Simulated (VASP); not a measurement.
Crystal: TbO2.

```xyz
3
Lattice="0.0000 2.6100 2.6100 2.6100 0.0000 2.6100 2.6100 2.6100 0.0000" Properties=species:S:1:pos:R:3 pbc="T T T"
Tb    0.0000    0.0000    0.0000
O     3.9150    3.9150    3.9150
O     1.3050    1.3050    1.3050
```

Base run:

- Program: VASP 6.6.1
- Functional: LDA
- Potentials or basis: VASP PAW PBE potentials, release 64 (Tb, O)
- Cutoff: 520 eV
- k mesh: 7 × 7 × 7
- Occupations: fermi-dirac, width 0.05 eV
- Spin: collinear spin, ferromagnetic start
- Starting moments: [6.0, 0.0, 0.0] μB

Its results: band gap on the k mesh 0.24 eV, indirect (least direct gap 0.28 eV); pressure 0.6 GPa; net moment 6.98 μB per cell; site moments Tb +6.16; O +0.30 μB.

Q: After a change of settings the same cell gave: band gap on the k mesh 0.32 eV, indirect (least direct gap 0.37 eV); pressure 5.2 GPa; net moment 6.99 μB per cell; site moments Tb +6.18; O +0.30 μB. Which change was it?
A. functional from LDA to PBEsol
B. functional from LDA to SCAN
C. functional from LDA to RPBE
D. functional from LDA to PW91

A: A.

PBEsol binds less tightly than LDA, so the same cell stands under more pressure.

Caveats: the magnetic or orbital state may not be the lowest; the PAW data sets were made with another functional, which shifts forces and pressure a little; spin-orbit coupling is left out, which moves the levels of the heavy elements; the mesh misses the band edges, which the band path finds closer together; without U or exact exchange the f levels are misplaced, which can close gaps and shift moments and volumes.

Run times: 10 timed runs behind this (inputs of 3 atoms) needed 2.9 to 12 min of wall time each (median 3.9 min), on one MPI rank of Intel Xeon 6975P-C (Granite Rapids). For example: RPBE band structure, 2.9 min; PBE band structure, 3.2 min; PBEsol band structure, 3.4 min; LDA band structure, 3.6 min; PW91 band structure, 4.2 min; SCAN band structure, 11 min. Launch command: `mpirun -np 1 vasp_std > vasp.out`. Each time covers all that its run computed. The hosts were shared with other jobs.
